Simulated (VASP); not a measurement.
Crystal: MnCrAs.

```
As Mn Cr
1.0
     3.57799    0.00000    0.00000
     0.00000    3.57799    0.00000
     0.00000    0.00000    6.12627
As Mn Cr
2 2 2
Direct
  0.50000 0.00000 0.72806
  0.00000 0.50000 0.27194
  0.50000 0.50000 0.00000
  0.00000 0.00000 0.00000
  0.50000 0.00000 0.33471
  0.00000 0.50000 0.66529
```

The cell comes from a database or a generator and needn't be the stable form of this composition.

```yaml
Program: VASP 6.6.1
Task: relaxation of cell and atoms
Functional: PBE
Potentials_or_basis: VASP PAW PBE potentials, release 64 (As, Mn_pv, Cr_pv)
Cutoff: 600 eV
k_mesh: 6 × 6 × 4
Occupations: fermi-dirac, width 0.05 eV
Spin: collinear spin, ferromagnetic start
Starting_moments: "[0.0, 0.0, 4.0, 4.0, 3.0, 3.0] μB"
```

At the start: pressure 0.2 GPa; volume 13.07 Å³/atom.

Question: Where does the relaxation end?

Answer: Over 24 steps the energy falls by 14.3 meV/atom and the volume is 13.52 Å³/atom (+3.5 %); space group P4/nmm (No. 129, to 0.05 Å); moment 8.23 μB per cell.

Step by step:
```tsv
step	energy change (eV)	largest force (eV/Å)	pressure (GPa)	volume (Å³)
1	0.0000	0.1465	0.21	78.43
2	-0.0029	0.1974	0.40	78.62
3	-0.0220	0.3100	1.60	79.20
4	-0.0525	0.5374	0.40	80.37
5	-0.0143	0.8643	-2.40	82.72
6	-0.0558	0.6295	-0.28	80.88
7	-0.0562	0.6288	-0.32	80.91
8	-0.0574	0.6266	-0.44	81.01
9	-0.0591	0.6206	-0.66	81.20
10	-0.0602	0.6056	-1.09	81.59
11	-0.0629	0.5752	-1.02	81.56
12	-0.0699	0.4847	-0.83	81.48
13	-0.0798	0.3062	-0.43	81.31
14	-0.0832	0.0317	0.53	80.98
15	-0.0844	0.0768	0.18	81.09
16	-0.0848	0.0652	0.11	81.13
17	-0.0855	0.0308	-0.07	81.24
18	-0.0852	0.0377	-0.45	81.46
19	-0.0857	0.0251	-0.21	81.32
20	-0.0858	0.0245	-0.08	81.24
21	-0.0859	0.0242	0.01	81.18
22	-0.0859	0.0238	0.06	81.15
23	-0.0859	0.0201	0.04	81.15
24	-0.0860	0.0098	-0.01	81.15
```

Final structure:
```yaml
crystal:
  lattice:
    - [3.57510, 0.00000, 0.00000]
    - [0.00000, 3.57510, 0.00000]
    - [0.00000, 0.00000, 6.34901]
  atoms:
    - { symbol: As, position: [0.50000, 0.00000, 0.73515] }
    - { symbol: As, position: [0.00000, 0.50000, 0.26485] }
    - { symbol: Mn, position: [0.50000, 0.50000, 0.00000] }
    - { symbol: Mn, position: [0.00000, 0.00000, 0.00000] }
    - { symbol: Cr, position: [0.50000, 0.00000, 0.35434] }
    - { symbol: Cr, position: [0.00000, 0.50000, 0.64566] }
```

Caveat: only a ferromagnetic start was run, and an antiferromagnetic order may lie lower in energy.

Run time: the PBE cell relaxation behind this (6 atoms in its input) took 48 min on one MPI rank of AMD EPYC 9R45 (Zen 5). Command: `mpirun -np 1 vasp_std > vasp.out`. The host was shared, so the time is rough.
